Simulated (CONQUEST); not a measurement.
## GeSe under changes of volume

One of the cells (22.567 Å³/atom); the others are scaled copies at fixed shape and fractional positions:

```
Se Ge
1.0
     3.82000    0.00000    0.00000
     0.00000    4.38000    0.00000
     0.00000    0.00000   10.79000
Se Ge
4 4
Direct
  0.25000 0.50300 0.14800
  0.25000 0.99700 0.64800
  0.75000 0.00300 0.35200
  0.75000 0.49700 0.85200
  0.25000 0.10600 0.87900
  0.25000 0.39400 0.37900
  0.75000 0.60600 0.62100
  0.75000 0.89400 0.12100
```

```yaml
Program: CONQUEST 1.3
Functional: PBE
Potentials_or_basis: PseudoDojo NC PBE, SZP, grid of 36 × 48 × 108 points
k_mesh: 7 × 6 × 3
Occupations: fermi-dirac, width 0.05 eV
Spin: no spin polarisation
```

```tsv
volume (Å³/atom)	energy over the lowest point (meV/atom)	pressure (GPa)	gap on the mesh (eV)	largest force (eV/Å)
21.213	125.55	12.8	0.46	1.592
21.664	92.51	10.7	0.51	1.378
22.115	65.13	8.8	0.56	1.181
22.567	?	?	?	?
23.018	24.63	5.7	0.65	0.831
23.469	10.46	4.4	0.69	0.665
23.921	0.00	3.0	0.73	0.524
```

**Question.** What does the run at 22.567 Å³/atom give?

**Answer.** Energy over the lowest point 42.63 meV/atom; pressure 7.2 GPa; gap on the mesh 0.61 eV; largest force 1.001 eV/Å.

Worked out: A Birch-Murnaghan fit of order 3 (a polynomial in V^(-2/3)) to the other rows has no minimum within the range. It gives 42.61 meV/atom at 22.567 Å³/atom, against the run's 42.63, and -dE/dV = 7.2 GPa, against 7.2. A straight line through the other rows of the gap, of slope 2.25 eV per unit of ln V, gives 0.60 eV, against the run's 0.61.

Energies are extrapolated to zero smearing.

Caveats: the atomic basis is small; an odd mesh through Γ misses points on the zone boundary, where band edges often lie; the basis of atomic orbitals isn't converged, which shifts pressures, moduli and gaps; forces of over 1 eV/Å show positions far from the minimum, so gaps and moduli don't describe the material at rest (some runs). Spin-orbit coupling on Ge, Se is left out.

Timing: 7 timed runs behind this (PBE equation of state) needed 47 to 55 s of wall time each (median 51 s), on one thread of Intel Xeon 6975P-C (Granite Rapids). Launch command: `Conquest`. The hosts were shared, so the times are rough.
